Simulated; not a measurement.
CaAs2Pd2 under changes of volume

One of the cells (18.995 Å³/atom); the others are scaled copies at fixed shape and fractional positions:

```xyz
5
Lattice="-2.1549 2.1549 5.1134 2.1549 -2.1549 5.1134 2.1549 2.1549 -5.1134" Properties=species:S:1:pos:R:3 pbc="T T T"
Pd    2.1549    0.0000    2.5567
Pd    0.0000    2.1549    2.5567
As    0.0000    0.0000    6.3432
As    0.0000    0.0000    3.8836
Ca    0.0000    0.0000    0.0000
```

The cell is a database's computed one.

| Property | Result |
| --- | --- |
| Program | unnamed code |
| Functional | PBEsol |
| Potentials or basis | built-in PAW |
| Cutoff | 420 eV (not typed: the program's choice for these potentials) |
| k mesh | 9 × 9 × 9 |
| Occupations | fermi-dirac, width 0.05 eV |
| Spin | no spin polarisation |

```tsv
volume (Å³/atom)	energy over the lowest point (meV/atom)	pressure (GPa)	largest force (eV/Å)
17.856	?	?	?
18.236	0.99	1.6	0.030
18.616	0.00	-0.7	0.141
18.995	4.07	-2.7	0.242
19.375	12.60	-4.4	0.334
19.755	25.06	-6.0	0.419
20.135	40.95	-7.4	0.495
```

Question: What does the run at 17.856 Å³/atom give?

Answer: Energy over the lowest point 7.68 meV/atom; pressure 4.2 GPa; largest force 0.093 eV/Å.

Worked out: A Birch-Murnaghan fit of order 3 (a polynomial in V^(-2/3)) to the other rows has its minimum at 18.49 Å³/atom with B0 = V·E''(V) = 108 GPa and B' = 5.3 at fixed shape and positions, which overstates the stiffness. It gives 7.75 meV/atom at 17.856 Å³/atom, against the run's 7.68, and -dE/dV = 4.2 GPa, against 4.2.

Energies are extrapolated to zero smearing.

Caveats: the PAW data sets come from PBE, with cores solved anew for the run's functional, which leaves a small shift of forces and pressure.

Cost: 7 timed runs behind this (PBEsol single point; inputs of 5 atoms) took 7.8 to 10 s of wall time each (median 8.3 s), on 2 threads of Arm Neoverse V2. Launch command: `dft run input.yaml --threads 2 --pin off --max-ram 5632MiB --backend cpu --events-out ev --progress --plain --runs-dir out`. The hosts were shared, so the times are rough. The program was a development build.
